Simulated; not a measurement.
# WS2 (Tungstenite) (P6_3/mmc): a series of runs, part 2 of 2

The steps go on from the part before.

## Step 3: Relaxation of cell and atoms, revPBE+D3(BJ)

File input.yaml:

```yaml
crystal:
  lattice:
    - [3.18, 0.0, 0.0]
    - [-1.59, 2.753960784, 0.0]
    - [0.0, 0.0, 12.5]
  atoms:
    - { symbol: W, position: [0.6666666667, 0.3333333333, 0.75] }
    - { symbol: W, position: [0.3333333333, 0.6666666667, 0.25] }
    - { symbol: S, position: [0.6666666667, 0.3333333333, 0.375] }
    - { symbol: S, position: [0.3333333333, 0.6666666667, 0.875] }
    - { symbol: S, position: [0.6666666667, 0.3333333333, 0.125] }
    - { symbol: S, position: [0.3333333333, 0.6666666667, 0.625] }
hamiltonian:
  xc: revpbe
  pseudopotentials: { kind: paw }
  dispersion: d3bj
kpoints:
  mp_grid: { grid: [10, 10, 3] }
scf:
  occupations: { method: fermi_dirac, width: 0.05 }
output:
  forces: true
  stress: true
  write_density: true
  write_potential: true
  elf: true
  volumetric_format: npy
relax:
  f_tol: 0.01
  max_steps: 40
  cell: { stress_tol: 0.05 }
```

Potentials or basis: built-in PAW.

Command:

```bash
dft run input.yaml --threads 2 --pin off --max-ram 5120MiB --backend cpu --events-out ev --progress --plain --runs-dir out
```

What it wrote:

```text
Warning: RAYON_NUM_THREADS=2 ignored (pool sized by the plan → 2); use --threads N
Engine: dft, aarch64-unknown-linux-gnu
Pseudopotentials: kind: paw
Pseudopotential: W, paw, valence charge 14, recommended cutoff 420 eV (normal), W.paw
Pseudopotential: S, paw, valence charge 6, recommended cutoff 420 eV (normal), S.paw
Functional definition: revPBE
  parameter kappa = 1.245
  parameter beta = 0.06672455060314922
  exchange = pbe_x(kappa = kappa, mu = beta*pi^2/3)
  correlation = pbe_c(beta = beta)
Crystal: 6 atoms, lattice volume = 109.470 Å³
Basis set: ecut = 420 eV, 2129 PW (Γ), exchange–correlation on 48×48×180 points (8 copies of the dense FFT grid, shifted against one another)
Bands: 32, of which v1, the nominal top of the filled ones, is band 26 counted from 1 (25 counted from 0)
Symmetry: 24 space group operations
Space group: P63/mmc (ITA 194), of the structure as read, at distance tolerance 4.8e-5 Å
k-points: 28 of 300
Non-local potential: W, projectors of the file, l = 0: 3, l = 1: 2, l = 2: 2, l = 3: 1
Non-local potential: S, projectors of the file, l = 0: 2, l = 1: 2, l = 2: 2
PAW form: soft (Blöchl's): semilocal exchange-correlation on the pseudo side does not see the compensation charge
PAW frozen core: W, regenerated for the run's functional, and the local potential with it (the file was generated under x = pbe(κ = 0.804, μ = 0.2195149727645171), c = pbe(β = 0.06672455060314922))
PAW frozen core: S, regenerated for the run's functional, and the local potential with it (the file was generated under x = pbe(κ = 0.804, μ = 0.2195149727645171), c = pbe(β = 0.06672455060314922))
PAW one-centre angular grid: W, 590 points (default); XC on 64 Gauss nodes
PAW one-centre angular grid: S, 110 points (default); XC on 64 Gauss nodes
Initial density: superposition of atomic densities (neutral atoms: chi_scale 0, normalization atom), corrected by the library's trained network
Initial wavefunctions: pseudopotential atomic-orbital guess
Functional: x = revpbe(κ = 1.245, μ = 0.2195149727645171), c = pbe(β = 0.06672455060314922)
SCF iter   1: F=—  HF=-24415.457222 eV  |F-HF|=—  |Δ(HF+E_count)|=         —  Δρ=5.28e-3  dr2=1.87e-2  ethr=1.77e-3  ⟨swp⟩=6.3  Hψ=4191  notcnv=0
[... 92 lines left out ...]
  E_hartree    = 1217.745796
  E_xc         = -927.209126
  E_vxc        = -832.391145  (∫ρ·V_xc dr)
  E_paw        = -19553.335213  (= ΣΔE_a)
  E_vpaw       = -268.198658  (= ΣTr[D̂ρ^β])
  E_aug_tail   = -0.000127  (compensation charges beyond the density's cutoff)
  E_ewald      = -3496.309003
  E_disp       = -5.291393  (pairwise vdW)
  E_core_change = -0.135064  (= ΣΔE_core)
  E_smearing   = -0.000007  (= −TS)
  E_closure    = 0.000000  (closes the sum)
  Σ components = -24415.615691   (vs F -24415.615691, Δ=0.00e0)
--- Forces (eV/Å), atoms counted from 1 ---
  atom   1  W      0.00000000     0.00000000     0.00000000
  atom   2  W      0.00000000    -0.00000000    -0.00000000
  atom   3  S      0.00000000     0.00000000     0.00042980
  atom   4  S      0.00000000    -0.00000000     0.00042980
  atom   5  S      0.00000000     0.00000000    -0.00042980
  atom   6  S      0.00000000    -0.00000000    -0.00042980
  max |Σ_I F_I| component: 1.85e-17 eV/Å
--- Stress (GPa, compression-positive) ---
       -0.002217       0.000000       0.000000
        0.000000      -0.002217       0.000000
        0.000000       0.000000      -0.011118
  P = ⅓ Tr σ = -0.0052 GPa (-0.052 kbar)
--- Band table (eV; the first three rows and the last of 28) ---
  k-point 0: bands = ["-61.6845", "-61.6845", "-25.9967", "-25.9967", "-25.7969", "-25.7969", "-25.7969", "-25.7969", "-2.9858", "-2.5676", "-1.5280", "-0.7691", "4.8745", "6.4111", "8.6728", "9.3871", "9.3871", "9.4157", "9.4157", "10.6103", "10.6103", "10.7179", "10.7179", "11.5164", "11.7530", "12.9991", "15.1181", "15.1181", "15.1746", "15.1746", "15.1934", "15.1934"]
  k-point 1: bands = ["-61.6845", "-61.6845", "-25.9967", "-25.9967", "-25.7969", "-25.7969", "-25.7969", "-25.7969", "-2.9076", "-2.7091", "-1.3088", "-0.9406", "5.1763", "5.8987", "9.3309", "9.3939", "9.3939", "9.4082", "9.4082", "10.5102", "10.6371", "10.6371", "10.6909", "10.6909", "12.4503", "12.8756", "15.1257", "15.1257", "15.1566", "15.1566", "15.2661", "15.2661"]
  k-point 2: bands = ["-61.6825", "-61.6825", "-25.9898", "-25.9897", "-25.8352", "-25.8352", "-25.8058", "-25.8058", "-2.8124", "-2.3943", "-1.4461", "-0.7178", "5.0826", "6.6168", "8.4478", "8.9363", "8.9912", "9.5469", "9.5923", "10.0621", "10.3366", "10.4562", "10.6823", "11.5484", "11.7855", "12.5726", "14.9482", "14.9634", "15.0672", "15.1574", "15.1863", "15.3406"]
  k-point 27: bands = ["-61.6614", "-61.6614", "-26.1052", "-26.1052", "-26.0230", "-26.0230", "-25.9155", "-25.9155", "-0.2490", "-0.2204", "-0.1381", "-0.1125", "6.2512", "6.3540", "6.4697", "6.4906", "7.7018", "7.7510", "7.9138", "8.0483", "8.9218", "9.0771", "9.7156", "9.9675", "11.9589", "12.1114", "14.4016", "14.4267", "15.0484", "15.7441", "16.1470", "16.2603"]
--- Relaxed structure (6 steps of the walk, 6 accepted, 1 SCFs on fresh bases) ---
  F+E_penalty+E_count = -24415.61569092 eV   max|allowed force component| = 4.298e-4 eV/Å   (the final SCF, on the basis selected at the relaxed cell)
  cell:  # Å, volume = 100.1682 Å³
    - [3.134948755700499, 3.4132282735325412e-34, -5.685555001317597e-50]
    - [-1.5674743778502496, 2.7149452619990484, 4.434996353473335e-34]
    - [1.0065040638950012e-33, 2.3485094824216703e-33, 11.768962668391804]
  atoms:
    - { symbol: W, position: [0.6666666666666665, 0.33333333333333326, 0.7499999999999999] }
    - { symbol: W, position: [0.33333333333333326, 0.6666666666666665, 0.25] }
    - { symbol: S, position: [0.6666666666666665, 0.33333333333333326, 0.384093860071465] }
    - { symbol: S, position: [0.33333333333333326, 0.6666666666666665, 0.8840938600714648] }
    - { symbol: S, position: [0.6666666666666665, 0.33333333333333326, 0.1159061399285349] }
    - { symbol: S, position: [0.33333333333333326, 0.6666666666666665, 0.6159061399285349] }
```

v_z.tsv:

```text
# z_ang	v_es[eV]	v_tot[eV]
# format = dft-planar-average/11
# xc	revpbe
# density_cutoff_ev	1680
# datasets	W=:simpson_from_first_knot:soft:shift=237821	S=:simpson_from_first_knot:soft:shift=322589
# lattice	3.134948756	0.000000000	-0.000000000
# lattice	-1.567474378	2.714945262	0.000000000
# lattice	0.000000000	0.000000000	11.768962668
# sites	6
# site	74	1.567474378	0.904981754	8.826722001
# site	74	-0.000000000	1.809963508	2.942240667
# site	16	1.567474378	0.904981754	4.520386300
# site	16	0.000000000	1.809963508	10.404867635
# site	16	1.567474378	0.904981754	1.364095034
# site	16	0.000000000	1.809963508	7.248576368
0.000000	1.635755e1	1.019254e1
0.147112	1.620239e1	9.840532e0
0.294224	1.569884e1	8.750163e0
0.441336	1.473299e1	6.968689e0
0.588448	1.299866e1	4.337475e0
0.735560	1.046018e1	8.704792e-1
[... 72 lines left out ...]
11.474739	1.569884e1	8.750163e0
11.621851	1.620239e1	9.840532e0
```

Run time: 19 s. Hardware: 2 threads of Arm Neoverse V1, shared host; peak memory 0.42 GiB.

What came out:

```yaml
Free_energy: -24415.6157 eV
Relaxed_volume: 16.69 Å³/atom
Relaxed_cell: a = 3.135 Å, b = 3.135 Å, c = 11.769 Å, α = 90.00°, β = 90.00°, γ = 120.00°
Space_group_after_relaxing_to_0.05_Å: P6_3/mmc (No. 194)
Energy_gained_by_relaxing: 24.1 meV/atom
Ionic_steps: 7
Pressure_after_relaxing: 0.0 GPa
Band_gap_on_the_k_mesh: 0.80 eV, indirect (least direct gap 2.12 eV)
```

The path:
| step | energy change (eV) | largest force (eV/Å) | volume (Å³) |
| --- | --- | --- | --- |
| 1 | 0.0000 | 0.2057 | 109.47 |
| 2 | -0.0600 | 0.3537 | 97.48 |
| 3 | -0.1440 | 0.1229 | 100.71 |
| 4 | -0.1462 | 0.0453 | 100.11 |
| 5 | -0.1463 | 0.0161 | 100.22 |
| 6 | -0.1464 | 0.0002 | 100.17 |
| 7 | -0.1447 | 0.0004 | 100.17 |

Final structure:
```
W S
1.0
     3.13495    0.00000    0.00000
    -1.56747    2.71495    0.00000
     0.00000    0.00000   11.76896
W S
2 4
Direct
  0.66667 0.33333 0.75000
  0.33333 0.66667 0.25000
  0.66667 0.33333 0.38409
  0.33333 0.66667 0.88409
  0.66667 0.33333 0.11591
  0.33333 0.66667 0.61591
```

Caveat: odd divisions of the mesh miss points on the zone boundary, where band edges often lie, so the gap on the mesh can be too wide; the plane-wave basis is chosen anew once the cell has moved, so the energies of steps on either side of that aren't comparable; spin-orbit coupling is left out, which moves the levels of the heavy elements; the PAW data sets come from PBE, with cores solved anew for the run's functional, which leaves a small shift of forces and pressure. A k mesh can miss the band edges.

## Step 4: Single point, PBE

input.yaml: that of step 3 with these lines changed.

```diff
@@ -13,7 +13,6 @@
 hamiltonian:
-  xc: revpbe
+  xc: pbe
   pseudopotentials: { kind: paw }
-  dispersion: d3bj
 kpoints:
-  mp_grid: { grid: [10, 10, 3] }
+  mp_grid: { grid: [4, 4, 1] }
 scf:
@@ -23,2 +22,3 @@
   stress: true
+  eigenvalues: true
   write_density: true
@@ -27,5 +27 @@
   volumetric_format: npy
-relax:
-  f_tol: 0.01
-  max_steps: 40
-  cell: { stress_tol: 0.05 }
```

Potentials or basis: built-in PAW.

Command:

```bash
dft run input.yaml --threads 2 --pin off --max-ram 5120MiB --backend cpu --events-out ev --progress --plain --runs-dir out
```

What it wrote:

```text
Warning: RAYON_NUM_THREADS=2 ignored (pool sized by the plan → 2); use --threads N
[... 9 set-up lines as earlier in the session ...]
Crystal: 6 atoms, lattice volume = 109.470 Å³
Basis set: ecut = 420 eV, 2129 PW (Γ), exchange–correlation on 48×48×180 points (8 copies of the dense FFT grid, shifted against one another)
Bands: 32, of which v1, the nominal top of the filled ones, is band 26 counted from 1 (25 counted from 0)
[... 2 set-up lines as earlier in the session ...]
k-points: 4 of 16
[... 8 set-up lines as earlier in the session ...]
SCF iter   1: F=—  HF=-24382.870731 eV  |F-HF|=—  |Δ(HF+E_count)|=         —  Δρ=5.29e-3  dr2=2.38e-2  ethr=1.77e-3  ⟨swp⟩=6.5  Hψ=594  notcnv=0
preconditioner: auto → Resta (q_TF=auto, 2.410 Å⁻¹)  ε∞=7.4  [insulator: Δε(μ)=1.381 eV  Ē_g=8.396 eV  σ=0.050 eV  W_gap=1.00  n_scr=26 (ndim 8)  ℏωp=21.3 eV  f_vac=0.025  D(μ)=0.00/eV (n_scr^D=0)  ε∞_Penn≈7.4]
SCF iter   2: F=—  HF=-24382.873830 eV  |F-HF|=—  |Δ(HF+E_count)|=   3.10e-3  Δρ=2.72e-3  dr2=2.16e-3  ethr=4.58e-5  ⟨swp⟩=2.0  Hψ=204  notcnv=0
SCF iter   3: F=—  HF=-24382.877255 eV  |F-HF|=—  |Δ(HF+E_count)|=   3.43e-3  Δρ=1.34e-3  dr2=5.59e-4  ethr=4.15e-6  ⟨swp⟩=2.8  Hψ=203  notcnv=0
SCF iter   4: F=—  HF=-24382.878449 eV  |F-HF|=—  |Δ(HF+E_count)|=   1.19e-3  Δρ=6.46e-5  dr2=3.27e-6  ethr=1.07e-6  ⟨swp⟩=2.0  Hψ=191  notcnv=0
SCF iter   5: F=—  HF=-24382.878464 eV  |F-HF|=—  |Δ(HF+E_count)|=   1.45e-5  Δρ=1.22e-5  dr2=3.50e-7  ethr=6.28e-9  ⟨swp⟩=2.0  Hψ=223  notcnv=0
SCF iter   6: F=-24382.878464 eV  HF=-24382.878464 eV  |F-HF|=4.16e-8  |Δ(HF+E_count)|=   1.85e-7  Δρ=4.35e-6  dr2=4.07e-8  ethr=1.92e-10  ⟨swp⟩=11.8  Hψ=953  notcnv=0
SCF 1 converged in 6 iterations: F = -24382.878464 eV  dr2 = 4.07e-8
SCF converged after 6 iterations
Free energy (F): -24382.878464 eV
Harris-Foulkes:  -24382.878464 eV  (|F-HF|=4.16e-8)
Internal energy: -24382.878463 eV  (E = F + TS)
E sigma→0 (E₀):  -24382.878464 eV
Entropy (-TS):   -0.000000 eV (-0.000 meV/atom)
Fermi energy:    11.919256 eV
--- Per-component energies (eV) ---
  E_band       = -395.642941
  E_kinetic    = 1332.526669
  E_local      = -3640.979677  (includes V_loc(G=0)·N_el)
  E_nonlocal   = 114.763335
  E_hartree    = 1449.206496
  E_xc         = -924.374205
  E_vxc        = -830.168849  (∫ρ·V_xc dr)
  E_paw        = -19526.257846  (= ΣΔE_a)
  E_vpaw       = -270.187718  (= ΣTr[D̂ρ^β])
  E_aug_tail   = -0.000119  (compensation charges beyond the density's cutoff)
  E_ewald      = -3187.763116
  E_smearing   = -0.000000  (= −TS)
  E_closure    = 0.000000  (closes the sum)
  Σ components = -24382.878464   (vs F -24382.878464, Δ=0.00e0)
--- Forces (eV/Å), atoms counted from 1 ---
  atom   1  W      0.00000000    -0.00000000    -0.00000000
  atom   2  W      0.00000000     0.00000000     0.00000000
  atom   3  S      0.00000000    -0.00000000     0.05509644
  atom   4  S     -0.00000000     0.00000000     0.05509644
  atom   5  S      0.00000000    -0.00000000    -0.05509644
  atom   6  S     -0.00000000     0.00000000    -0.05509644
  max |Σ_I F_I| component: 6.94e-18 eV/Å
--- Stress (GPa, compression-positive) ---
        1.309439       0.000000       0.000000
        0.000000       1.309439       0.000000
        0.000000       0.000000       3.432631
  P = ⅓ Tr σ = 2.0172 GPa (20.172 kbar)
--- Band table (eV) ---
  k-point 0: bands = ["-63.2890", "-63.2890", "-27.5692", "-27.5692", "-27.4209", "-27.4209", "-27.4209", "-27.4209", "-4.2670", "-4.0824", "-2.6975", "-2.3421", "3.7919", "4.7068", "7.6046", "7.7387", "7.7387", "7.7502", "7.7502", "8.9649", "8.9649", "9.0077", "9.0077", "9.6928", "10.1822", "11.2731", "13.5180", "13.5180", "13.5257", "13.5257", "13.6118", "13.6118"]
  k-point 1: bands = ["-63.2805", "-63.2805", "-27.5916", "-27.5916", "-27.5379", "-27.5379", "-27.4609", "-27.4609", "-3.3349", "-3.1606", "-2.3169", "-2.0549", "4.7369", "5.4400", "6.0113", "6.2678", "6.4282", "6.9638", "7.8895", "7.9503", "8.5589", "8.6174", "8.6937", "9.3949", "9.7115", "9.8304", "12.6585", "13.1017", "13.2843", "13.5417", "13.6414", "14.1861"]
  k-point 2: bands = ["-63.2719", "-63.2719", "-27.7575", "-27.7575", "-27.5064", "-27.5064", "-27.5005", "-27.5005", "-2.0909", "-2.0074", "-1.8195", "-1.7432", "3.9987", "4.2346", "5.3472", "5.5351", "5.8829", "6.4687", "7.1580", "7.2261", "8.4028", "8.5673", "9.2523", "9.4134", "9.6065", "9.7682", "13.4788", "13.5168", "13.8370", "14.0544", "14.3878", "15.1561"]
  k-point 3: bands = ["-63.2719", "-63.2719", "-27.6956", "-27.6956", "-27.5645", "-27.5645", "-27.5064", "-27.5064", "-2.1311", "-2.0284", "-1.8119", "-1.7002", "4.8171", "4.9347", "5.2864", "5.3973", "6.3786", "6.5233", "6.7453", "7.1923", "7.3156", "7.4348", "8.6212", "8.8484", "9.9875", "10.0615", "12.7898", "13.3398", "13.6563", "13.8556", "14.0760", "14.5176"]
```

Run time: 0.87 s. Hardware: 2 threads of Arm Neoverse V1, shared host; peak memory 0.34 GiB.

Results:

```
Free energy            : -24382.8785 eV
Pressure               : 2.0 GPa
Largest force          : 0.055 eV/Å
Band gap on the k mesh : 1.39 eV, indirect (least direct gap 2.24 eV)
```

Forces in eV/Å, atoms in the order of the input:
```
W    0.000  0.000  0.000
W    0.000  0.000  0.000
S    0.000  0.000  0.055
S    0.000  0.000  0.055
S    0.000  0.000 -0.055
S    0.000  0.000 -0.055
```

Stress tensor (GPa, compression positive):
```
1.31 0.00 0.00
0.00 1.31 0.00
0.00 0.00 3.43
```

Levels at points of the mesh, in eV from the valence-band top:
| k point | band 22 | band 23 | band 24 | band 25 | band 26 | band 27 | band 28 | band 29 | band 30 | band 31 |
| --- | --- | --- | --- | --- | --- | --- | --- | --- | --- | --- |
| (0.00, 0.00, 0.00) | -2.27 | -2.27 | -1.58 | -1.09 | 0.00 | 2.24 | 2.24 | 2.25 | 2.25 | 2.34 |
| (0.00, -0.50, 0.00) | -2.71 | -2.02 | -1.86 | -1.67 | -1.50 | 2.21 | 2.24 | 2.56 | 2.78 | 3.11 |

Caveat: the k mesh is coarse (spacing up to 0.57 Å⁻¹), so the values aren't converged; spin-orbit coupling is left out, which moves the levels of the heavy elements; this functional lacks dispersion, which binds the layers, so the pressure and a relaxed spacing across them are unreliable. A k mesh can miss the band edges.

## Step 5: Summary

```tsv
task	level	U	cell	k mesh	hubbard projectors	double counting	mesh quality	gap on the mesh (eV)	pressure (GPa)	relaxed volume (Å³/atom)
relaxation of cell and atoms	PBE+U	W d U = 5.3 eV	relaxed	10 × 10 × 3	ortho-atomic (the default)	fll (the default)	not flagged	1.68	0.0	21.81
relaxation of cell and atoms	revPBE+D3(BJ)	-	relaxed	10 × 10 × 3	-	-	not flagged	0.80	0.0	16.69
single point	PBE	-	as given	4 × 4 × 1	-	-	coarse	1.39	2.0	-
```

Alike in all rows: potentials or basis built-in PAW; no spin polarisation; cutoff (eV) 420; smearing fermi-dirac 0.05 eV.

Caveats: some runs use coarse meshes; spin-orbit coupling is left out, which moves the levels of the heavy elements; odd divisions of the mesh miss points on the zone boundary, where band edges often lie, so the gap on the mesh can be too wide (some runs); the plane-wave basis is chosen anew once the cell has moved, so the energies of steps on either side of that aren't comparable (some runs); the volume moved by over 15 % (some runs); this functional lacks dispersion, which binds the layers, so the pressure and a relaxed spacing across them are unreliable, and here the layers came unbound (some runs); the volume moved by +20 % from the deposited cell, more than functionals usually miss (some runs); the PAW data sets come from PBE, with cores solved anew for the run's functional, which leaves a small shift of forces and pressure (some runs).

Total energies depend on the potentials used, so only differences within one code and one set of settings carry meaning.
